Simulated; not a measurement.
**Gradients around a point defect in YF3 with an F vacancy**

Defect: an F vacancy, cell charge +1, 31 atoms; a supercell of YF3 (space group Pnma) built from a computed structure from the Materials Project (it need not be an observed phase), with all atoms left at the host's positions.

```cif
data_Y8F23
_symmetry_space_group_name_H-M 'Cm'
_symmetry_Int_Tables_number 8
_cell_length_a 8.7108
_cell_length_b 13.7124
_cell_length_c 7.7316
_cell_angle_alpha 90.000
_cell_angle_beta 124.286
_cell_angle_gamma 90.000
loop_
_atom_site_label
_atom_site_type_symbol
_atom_site_symmetry_multiplicity
_atom_site_Wyckoff_symbol
_atom_site_fract_x
_atom_site_fract_y
_atom_site_fract_z
Y1 Y 4 b 0.2779 0.2500 0.3692
Y3 Y 2 a 0.4088 0.5000 0.1308
Y4 Y 2 a 0.9088 0.5000 0.1308
Y5 Y 4 b 0.3412 0.2500 0.8692
Y7 Y 2 a 0.4721 0.5000 0.6308
Y8 Y 2 a 0.9721 0.5000 0.6308
F9 F 4 b 0.2329 0.0935 0.8345
F10 F 4 b 0.2329 0.5935 0.8345
F11 F 4 b 0.3985 0.1565 0.6655
F12 F 4 b 0.8985 0.1565 0.6655
F13 F 4 b 0.3515 0.4065 0.3345
F14 F 4 b 0.8515 0.4065 0.3345
F15 F 4 b 0.0171 0.3435 0.1655
F16 F 4 b 0.5171 0.3435 0.1655
F17 F 2 a 0.1571 0.5000 0.4782
F18 F 4 b 0.1789 0.7500 0.0218
F20 F 2 a 0.0711 0.5000 0.9782
F21 F 2 a 0.0711 0.0000 0.9782
F22 F 4 b 0.0929 0.2500 0.5218
```

One atom of each set is listed; the run and its k-mesh use a cell of 31 atoms with edges of 8.12, 7.73, 9.37 Å.

The vacancy sits at fractional position (0.1571, 0.0000, 0.4782).

Method: Kohn–Sham DFT, PBE, plane waves and PAW, scalar-relativistic, 420 eV cutoff, Γ-centred 3×3×3 k-points, Fermi–Dirac smearing 0.01 eV, cell charge +1.

V_zz is the principal component of the electric field gradient with the largest magnitude, and η = (V_xx − V_yy)/V_zz.

The last gradient column comes from a run on the pure host: its own cell of 16 atoms at the same lattice, PBE, 4×4×6 k-points, atoms as given. Small differences can come from the two k-meshes. Its pressure is 4 GPa.

Q: List the sites by distance from the defect with their parameters.

A: The run is not spin-polarised.

| site | atoms alike | distance (Å) | V_zz (10²¹ V/m²) | η | V_zz (η) in the pure host |
| --- | --- | --- | --- | --- | --- |
| Y8 | 1 | 2.30 | 14.98 | 0.14 | 6.56 (0.45) |
| Y3 | 1 | 2.31 | 15.34 | 0.10 | 6.56 (0.45) |
| Y7 | 1 | 2.48 | 13.68 | 0.19 | 6.56 (0.45) |
| F13 | 2 | 2.58 | -4.75 | 0.94 | -5.25 (0.49) |
| F9 | 2 | 2.76 | -4.50 | 0.53 | -5.25 (0.49) |
| F11 | 2 | 2.77 | -4.17 | 0.85 | -5.25 (0.49) |
| F14 | 2 | 2.81 | -4.40 | 0.27 | -5.25 (0.49) |
| F16 | 2 | 2.93 | -5.91 | 0.40 | -5.25 (0.49) |
| F20 | 1 | 3.50 | -6.21 | 0.23 | -5.62 (0.39) |
| F21 | 1 | 3.50 | -6.16 | 0.43 | -5.62 (0.39) |
| F22 | 2 | 3.52 | -5.22 | 0.44 | -5.62 (0.39) |
| Y1 | 2 | 3.82 | 6.10 | 0.70 | 6.56 (0.45) |
| Y5 | 2 | 4.24 | 6.07 | 0.60 | 6.56 (0.45) |
| F18 | 2 | 5.00 | -5.54 | 0.39 | -5.62 (0.39) |

The nearest sites are listed, then the nearest (where missing) and the farthest of each element: 14 of 19 sites, with |V_zz| up to 6.45 on the others.

Against the pure host, among the host's own atoms, the gradient tensor moves most on Y8 at 2.30 Å, by 13.12 along its most changed direction (V_zz from 6.56 to 14.98); on F18, the farthest listed (5.00 Å), it moves by 0.10.

The defect repeats with the cell of 31 atoms, so it feels its images. F18 lies about as near to a second image as to the first, so V_zz and η there (zeros too) aren't those beside a lone defect. A uniform background compensates the cell's charge. Without spin–orbit coupling (the program notes it for Y) the gradients can shift by some per cent, and by up to a factor of two, as the program warns. The cell keeps the host's lattice, and with the defect in it the PBE pressure is 5 GPa (in a charged cell this depends on the convention for the mean potential). The neighbours have not yet relaxed around the defect (largest force 2.3 eV/Å), and relaxing can change the values around it severalfold. Where η is near 1 the sign of V_zz means little.

Hardware: 1 thread of Intel Xeon Platinum 8259CL CPU @ 2.50GHz (Skylake/Cascade Lake) (x86_64; 4 cores open to the job, memory cap 3.0 GiB, no GPU), a shared host with a load of 1.1 a core. Wall time 2.1 min, CPU time 2.1 min, peak memory 1 GiB.
